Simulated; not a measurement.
## TaRu: zone-centre modes

The calculation used DFT PBEsol, scalar-relativistic, plane waves, PAW. Settings: 420 eV plane-wave cutoff, Γ-centred 14×14×14 mesh, Fermi-Dirac smearing of 0.15 eV. No spin polarisation. Phonons by linear response, acoustic sum rule imposed.

The cell, relaxed at this level:
```
CELL_PARAMETERS angstrom
3.14203 0.00000 0.00000
0.00000 3.14203 0.00000
0.00000 0.00000 3.14203
ATOMIC_POSITIONS crystal
Ta 0.50000 0.50000 0.50000
Ru 0.00000 0.00000 0.00000
```

In a metal, frequencies and elastic constants depend on the k mesh and the smearing, soft modes and shear constants most. Spin–orbit coupling is left out, which can shift energies with elements as heavy as these.

(1) Is this structure stable against zone-centre distortions?

(2) List the optical modes at Γ (i marks imaginary ones).

## Answers

(1) Yes, at Γ: no optical mode is imaginary. Strains and other wave vectors aren't tested by this run.

(2)
```csv
frequency (THz),degeneracy
4.36,3
```

Timing: a run of the PBEsol phonon calculation behind this took 51 s of wall time on one thread of Intel Xeon Platinum 8175M (Skylake/Cascade Lake), with a peak memory of 0.84 GiB. The host was shared, and the program was a development build.
